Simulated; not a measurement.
Does Li7NbO6 in R3 form from Li2O and Nb2O5?

Plane-wave DFT with scalar-relativistic PAW potentials, cutoff 420 eV, Γ-centred meshes chosen by cell and gap, Gaussian smearing with energies taken to zero width. Every cell was relaxed (cell and atoms) in a run of its own, within the symmetry of its start. Functional: PBEsol.

The ternary relaxed to R3, 14 atoms in the computed cell, a = 5.521 Å, c = 14.536 Å; sites (symmetry × multiplicity) Li 1 × 9 + 1 × 9 + 3. × 3, Nb 3. × 3, O 1 × 9 + 1 × 9.

Total energies hold large constants for each element; a whole number of eV per atom of each element is taken off below, which cancels in a balanced reaction.

| compound | lowest structure computed | structures tried | V (Å³/atom) | gap on mesh (eV) | E (eV per formula unit, common shift removed) |
| --- | --- | --- | --- | --- | --- |
| Li7NbO6 | R3 | 1 | 9.14 | 3.82 | -32.7954 |
| Li2O | Fm-3m | 1 | 8.01 | 4.88 | -5.8808 |
| Nb2O5 | C2/c | 4 | 12.00 | 2.66 | -21.2550 |

**Question.** Balance the reaction and work out its energy at 0 K.

**Answer.** The balance is 7/2 Li2O + 1/2 Nb2O5 → Li7NbO6. ΔE = -1.585 eV per formula unit, -113 meV/atom, and the volume changes by 1.5 %. The ternary lies below these binaries, so it can form from them; whether it is stable also hangs on other ternaries and on other oxidation states, which this balance leaves out. Against the elements it is bound by 2.19 eV/atom, 19 times the size of this reaction energy: most of the binding is already in the binaries, and stability is decided by the small rest. A lower form of a binary that wasn't tried would raise the value, and a lower form of the ternary would lower it.

Time and hardware: 6 timed runs behind this needed 1 s to 2 min of wall time each (median 5.1 s), on 1 to 4 threads of AMD EPYC 7R43 (Zen 3) or Arm Neoverse V1 (where recorded). Launch command of the longest: `dft run input.yaml --threads 4 --pin off --max-ram 10240MiB --backend cpu --events-out ev --progress --plain --runs-dir out`. Some hosts were shared, and the program was a development build.
